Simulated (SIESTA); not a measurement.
NiS:

```
Ni S
1.0
     3.42500    0.00000    0.00000
    -1.71250    2.96614    0.00000
     0.00000    0.00000    5.34000
Ni S
2 2
Cartesian
  0.0000 0.0000 2.6700
  0.0000 0.0000 0.0000
  1.7125 0.9887 4.0050
  0.0000 1.9774 1.3350
```

```yaml
Program: SIESTA 5.4.2
Task: relaxation of cell and atoms
Functional: PBE
Potentials_or_basis: PseudoDojo 0.4 standard (PBE files)
Basis: DZ (energy shift 0.002 Ry)
Grid_cutoff: 800 Ry
Energy_shift: 0.002 Ry
k_mesh: 6 × 6 × 4
Occupations: fermi-dirac, width 0.05 eV
Spin: collinear spin, ferromagnetic start
Starting_moments: "[1.0, 1.0, 0.0, 0.0] μB"
```

At the start: pressure 8.1 GPa; volume 13.56 Å³/atom.

Q: Where does the relaxation end?

A: Over 7 steps the energy falls by 27.8 meV/atom and the volume is 14.30 Å³/atom (+5.5 %); space group P6_3/mmc (No. 194, to 0.05 Å); moment 0.00 μB per cell.

Step by step:
| step | energy change (eV) | largest force (eV/Å) | pressure (GPa) | volume (Å³) |
| --- | --- | --- | --- | --- |
| 1 | 0.0000 | 0.0000 | 8.09 | 54.25 |
| 2 | -0.0190 | 0.0000 | 7.01 | 54.62 |
| 3 | -0.0885 | 0.0000 | 0.34 | 57.24 |
| 4 | -0.0834 | 0.0000 | 0.00 | 57.42 |
| 5 | -0.1105 | 0.0000 | 0.38 | 57.07 |
| 6 | -0.1113 | 0.0000 | 0.05 | 57.18 |
| 7 | -0.1111 | 0.0000 | -0.01 | 57.21 |

Final structure:
```xyz
4
Lattice="3.4228 -0.0001 0.0000 -1.7115 2.9642 0.0000 0.0000 0.0000 5.6390" Properties=species:S:1:pos:R:3 pbc="T T T"
Ni    0.0000    0.0000    2.8195
Ni    0.0000    0.0000    0.0000
S     1.7114    0.9880    4.2292
S    -0.0001    1.9761    1.4097
```

Caveat: the basis has no polarisation orbitals; semicore shells carry a single zeta, which can move pressures by several GPa and volumes by a few percent; the basis of atomic orbitals isn't converged, which shifts pressures, moduli and gaps.

The PBE cell relaxation behind this (4 atoms in its input) took 3.4 min of wall time on one thread of Intel Xeon Platinum 8488C (Sapphire Rapids). The command was `siesta NiS.fdf > NiS.out 2>&1`. The host was shared, so the time is rough.
